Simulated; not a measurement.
GaAs (P6_3mc)

Method: DFT r2SCAN, scalar-relativistic, plane waves, PAW.

Settings: cutoff 500 eV, Γ-centred mesh 12×12×4 on the computed 4-atom cell, Gaussian smearing of 0.02 eV; no spin polarisation.

The structure is relaxed at this level of theory with its symmetry kept. This wurtzite form isn't the usual stable structure of the compound.

```
Ga As
1.0
     3.99337    0.00000    0.00000
    -1.99668    3.45836    0.00000
     0.00000    0.00000    6.58822
Ga As
2 2
Direct
  0.33333 0.66667 0.00009
  0.66667 0.33333 0.50009
  0.33333 0.66667 0.37391
  0.66667 0.33333 0.87391
```

Problem. Formation energy from the elements' standard states (uncorrected)?

Solution. -0.442 eV/atom.

Problem. Generalised Kohn–Sham band gap?

Solution. 0.96 eV, direct at Γ.

Problem. Löwdin character of the top 1 eV of the valence band?

Solution. As 4p 78 %, Ga 4p 20 %.

Problem. Löwdin character of the lowest 1 eV of the conduction band?

Solution. Ga 4p 31 %, Ga 4s 27 %, As 4p 19 %, As 4s 15 %, unprojected 7 %.

Problem. Electron masses at the edge by Cartesian direction of the standard setting (m_e; degenerate bands sorted by energy; no spin-orbit coupling)?

Solution. x: 0.059; y: 0.059; z: 0.050.

Problem. Hole masses at the edge by Cartesian direction of the standard setting (m_e; degenerate bands sorted by energy; no spin-orbit coupling)?

Solution. x: 0.83, 0.054; y: 0.84, 0.053; z: 0.80, 0.80.

Problem. Bulk modulus?

Solution. 72 GPa.

Problem. Its pressure derivative?

Solution. 4.6.

Problem. Bader charges (e)?

Solution. Ga (2 in the cell) 0.77, As (2 in the cell) -0.77.

Timing: 13 of the runs behind this (inputs of 2 to 4 atoms) took 32 s to 2.8 min of wall time each (median 47 s), on one thread of Intel Xeon Platinum 8259CL (Skylake/Cascade Lake) or Intel Xeon Platinum 8581C (Emerald Rapids), where recorded. Among them: r2SCAN fixed-volume relaxation (7 runs), 37 to 98 s each; r2SCAN cell relaxation, 97 s; r2SCAN single point, 2.8 min. The times give a sense of scale, and aren't a controlled comparison. Some hosts were shared with other jobs. The program was a development build.
